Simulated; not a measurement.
CaSb2:

```
Sb Ca
1.0
     4.69673    0.00000    0.00000
     0.00000    4.27080    0.00000
    -2.02930    0.00000    8.76930
Sb Ca
4 2
Direct
  0.95001 0.75000 0.38303
  0.04999 0.25000 0.61697
  0.19961 0.75000 0.98053
  0.80039 0.25000 0.01947
  0.59071 0.75000 0.71222
  0.40929 0.25000 0.28778
```

The cell is a database's computed one.

Base run:

* Program: an electronic-structure code
* Functional: BLYP
* Potentials or basis: built-in PAW
* Cutoff: 420 eV (not typed: the program's choice for these potentials)
* k mesh: 6 × 6 × 3
* Occupations: fermi-dirac, width 0.05 eV
* Spin: no spin polarisation

Its results: pressure 3.2 GPa; largest force 0.303 eV/Å.

Problem. The run is repeated on the same cell with these changes: functional from BLYP to PBE; occupations from fermi-dirac, width 0.05 eV to gaussian, width 0.012 eV. What comes out?

Solution. Pressure 0.2 GPa; largest force 0.376 eV/Å.

Caveats: the PAW data sets come from PBE, with cores solved anew for the run's functional, which leaves a small shift of forces and pressure (some runs).

Wall times with 6 atoms in the input: PBE single point, 8.1 s; BLYP band structure, 24 s. They ran on 2 threads of AMD EPYC 7R43 (Zen 3). Each time covers all that its run computed. The hosts were shared with other jobs. The program was a development build.
